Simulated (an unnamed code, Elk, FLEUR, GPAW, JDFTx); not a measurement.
**Fitting the PBEsol energy curve of BP**

```cif
data_structure
_symmetry_space_group_name_H-M 'P 1'
_symmetry_Int_Tables_number 1
_cell_length_a 3.2089
_cell_length_b 3.2089
_cell_length_c 3.2089
_cell_angle_alpha 60.000
_cell_angle_beta 60.000
_cell_angle_gamma 60.000
_cell_volume 23.36
loop_
_atom_site_label
_atom_site_type_symbol
_atom_site_fract_x
_atom_site_fract_y
_atom_site_fract_z
_atom_site_occupancy
P1 P 0.75000 0.75000 0.75000 1
B1 B 0.00000 0.00000 0.00000 1
```

The cell was scaled at fixed shape and fractions and run with the unnamed code, all-electron LAPW, scalar-relativistic; PBEsol, k mesh 10 × 10 × 10 on the cell of 2 atoms, fermi-dirac occupations of 0.05 eV, no spin polarisation, no spin-orbit coupling. Energies are those that the program minimises, any entropy of the smearing included.

```tsv
V (Å³/atom)	energy over the lowest row (meV/atom)
10.9807	15.11
11.2144	4.69
11.4480	0.00
11.6816	0.51
11.9153	?
12.1489	15.25
12.3825	28.66
```

Fit the third-order Birch-Murnaghan form, give V0, B0 and B′, and predict the energy left open.

With y = (V0/V)^(2/3), E = E0 + (9 V0 B0/16) [(y - 1)³ B′ + (y - 1)² (6 - 4y)]. Least squares through the rows shown give V0 = 11.5400 Å³/atom, E0 = -0.39 meV, B0 = 169.3 GPa (1 eV/Å³ = 160.218 GPa) and B′ = 3.77, with a largest miss of 0.01 meV. At V = 11.9153 the form with these constants gives 5.74 meV; the run gave 5.74 meV an atom. Other set-ups at this level, from all their volumes (Å³/atom, GPa): Elk, all-electron APW+lo, large basis: V0 11.544, B0 169.4; FLEUR, all-electron, FLAPW: V0 11.541, B0 169.4; GPAW, PAW data sets generated for this functional: V0 11.570, B0 169.7; JDFTx, PseudoDojo-SR-PBEsol-0.4.1-standard: V0 11.549, B0 168.8. Measured volume: 11.7 Å³/atom at 299.8 K (arxiv:1906.04101), so the fit lies -1.4 % from it. Measured modulus: 174 GPa at 300 K (arxiv:1901.06272), so the fit lies -2.7 % from it. The runs are for a static lattice.

The fit describes a stiff, smoothly anharmonic well, and recovering the omitted energy confirms the interpolation but says little about behaviour under strong compression. The stiffness comes from the network of short, strongly directional sp³ bonds. Boron has no p shell in its core and differs little from phosphorus in electronegativity, so the bonding is largely covalent. Compression raises the kinetic energy and the Pauli repulsion faster than bonding can compensate, hence the steeper side at small volume and the positive B′.

The close agreement between the all-electron codes suggests that the remaining differences from experiment owe little to basis or fitting. Volume and modulus both lie below the measured values, whereas a smaller volume alone would normally go with a stiffer lattice. Zero-point and thermal motion would expand the cell and usually soften it, so including them should narrow the volume gap but probably widen that in the modulus. The closeness of the static modulus to experiment is therefore not by itself evidence that the functional gets the curvature right.

Wall-clock times with 2 atoms in the input, where recorded: PBEsol equation of state in the unnamed code, 42 s on one thread of Arm Neoverse V2. Each time covers all that its run computed. The hosts were shared with other jobs. The unnamed code was a development build.
